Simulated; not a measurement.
Space group R-3m:H (No. 166). a = 3.774 Å, b = 3.774 Å, c = 18.822 Å, α = 90.00°, β = 90.00°, γ = 120.00°
```
atom site symmetry x y z
   Y    6c        3m  0.3333  0.6667  0.9079
   O    6c        3m  0.3333  0.6667  0.7882
   F    6c        3m  0.6667  0.3333  0.7032
```

Equation of state of this YOF structure (not necessarily the ground state), with shape and atoms relaxed at each volume where symmetry leaves them free. Method: DFT PBEsol, scalar-relativistic, plane waves, PAW.

Cutoff 420 eV; k points 6×6×6 on the computed 6-atom cell (Γ-centred); Gaussian smearing, width 0.02 eV; no spin polarisation.

```csv
V (Å³/atom),E − E(largest V) (meV/atom),P (GPa),gap on mesh (eV)
12.123,5.11,10.28,5.05
12.510,-12.80,4.70,5.00
12.897,-18.33,0.00,4.96
13.284,-13.41,-3.94,4.91
13.671,0.00,-7.11,4.87
```

**Question.** Fit a third-order Birch–Murnaghan equation to E(V).

**Answer.** V0 = 12.90 Å³/atom, B0 = 142 GPa, B0' = 5.2.

Wall times with 6 atoms in the input, where recorded: PBEsol cell relaxation, 5.1 s on 4 threads of Arm Neoverse V1; PBEsol fixed-volume relaxation (4 runs), 17 to 19 s each on one thread of Arm Neoverse V2. This isn't a like-for-like benchmark. The hosts were shared, and the program was a development build.
